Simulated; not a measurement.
**How far is PAW off for TeRh?**

```xyz
4
Lattice="3.9900 0.0000 0.0000 -1.9950 3.4554 0.0000 0.0000 0.0000 5.7732" Properties=species:S:1:pos:R:3 pbc="T T T"
Te    0.0000    2.3036    1.4433
Te    1.9950    1.1518    4.3299
Rh    0.0000    0.0000    0.0000
Rh    0.0000    0.0000    2.8866
```

Atoms are numbered in the order listed.

The cell is COD entry 9008916, as deposited and not checked against the literature; nothing was relaxed. The listed cell was then made from it by scaling, straining or moving an atom.

No spin–orbit coupling, which matters for the heavy atoms here.

Methods: DFT, PBEsol, PAW with the program's default frozen-core files, scalar-relativistic; DFT, PBEsol, all-electron LAPW, scalar-relativistic.

For PAW: a Γ-centred 10×10×6 k mesh, Fermi–Dirac smearing of 0.05 eV, cutoff 420 eV, no spin polarisation; the PAW files were made with PBE, and the program remakes their frozen cores for this functional. LAPW targets a basis error of 1 meV/atom. The runs share mesh, smearing and spin set-up. Plane-wave (PAW) pressures include the program's estimate of the Pulay term.

Stress and pressure are positive in compression.

PAW results:

| quantity | PAW |
| --- | --- |
| pressure (GPa) | -2.95 |
| stress xx (GPa) | -1.49 |
| stress zz (GPa) | -5.86 |

(1) What does LAPW (all electrons) give for the same quantities?

Results:

(1) 
| quantity | LAPW |
| --- | --- |
| pressure (GPa) | -2.94 |
| stress xx (GPa) | -1.48 |
| stress zz (GPa) | -5.86 |

Run times: of two timed runs behind this (inputs of 4 atoms), the shorter took 11 s of wall time and the longer 98 s, on one thread of Arm Neoverse V1. Launch command: `dft run input.yaml --threads 1 --pin off --max-ram 4096MiB --backend cpu --events-out ev --progress --plain --runs-dir out`. The hosts were shared, so the times are rough. The program was a development build.
